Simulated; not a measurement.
This AlBW structure is the end of a relaxation. It was relaxed at this level from a cell as deposited in COD.

Method: DFT PBE, scalar-relativistic, plane waves, PAW. Cutoff 420 eV, Γ-centred mesh, Gaussian smearing, no spin polarisation.

```cif
data_structure
_symmetry_space_group_name_H-M 'P 1'
_symmetry_Int_Tables_number 1
_cell_length_a 7.1804
_cell_length_b 7.1804
_cell_length_c 3.1221
_cell_angle_alpha 90.000
_cell_angle_beta 90.000
_cell_angle_gamma 154.089
_cell_volume 70.34
loop_
_atom_site_label
_atom_site_type_symbol
_atom_site_fract_x
_atom_site_fract_y
_atom_site_fract_z
_atom_site_occupancy
Al1 Al 0.69990 0.30010 0.75000 1
Al2 Al 0.30010 0.69990 0.25000 1
B1 B 0.53410 0.46590 0.75000 1
B2 B 0.46590 0.53410 0.25000 1
W1 W 0.09013 0.90987 0.25000 1
W2 W 0.90987 0.09013 0.75000 1
```

The zero of energy is the elements' standard structures at the same level; no fitted shifts are applied.

Question: Find its symmetry and describe it.

Answer: Cmcm (No. 63). Conventional cell: a = 3.220 Å, b = 13.995 Å, c = 3.122 Å. Around Al lie 1 B at 2.32 Å, 4 Al at 2.64 Å, 4 W at 2.72 Å and 1 W at 2.94 Å; B has 2 B at 1.83 Å, 1 Al at 2.32 Å and 6 W at 2.37–2.38 Å; W is surrounded by 6 B at 2.37–2.38 Å, 4 Al at 2.72 Å, 1 Al at 2.94 Å and 6 W at 2.97–3.22 Å.

Question: What is its formation energy per atom?

Answer: −0.30 eV/atom. It lies below the elements, which doesn't yet make it stable against other compounds or structures.

Question: Is it a metal?

Answer: Yes, bands cross the Fermi level on the 12×12×12 mesh.

The last run used a 12×12×12 mesh for its 6-atom cell and Gaussian smearing of 0.10 eV. Spin–orbit coupling, which can matter for W, is left out. A later test with randomly moved atoms came back to the same energy, though modes that don't fit the test's cell weren't probed.

Wall times with 6 atoms in the input, where recorded: PBE single point, 5.7 s; PBE cell relaxation (2 runs), 34 s to 2.3 min each. They ran on one thread of AMD EPYC 7R43 (Zen 3). Launch command: `dft run input.yaml --threads 1 --pin off --max-ram 2560MiB --backend cpu --events-out ev --progress --plain --runs-dir out`. Each time covers all that its run computed. The hosts were shared with other jobs. The program was a development build.
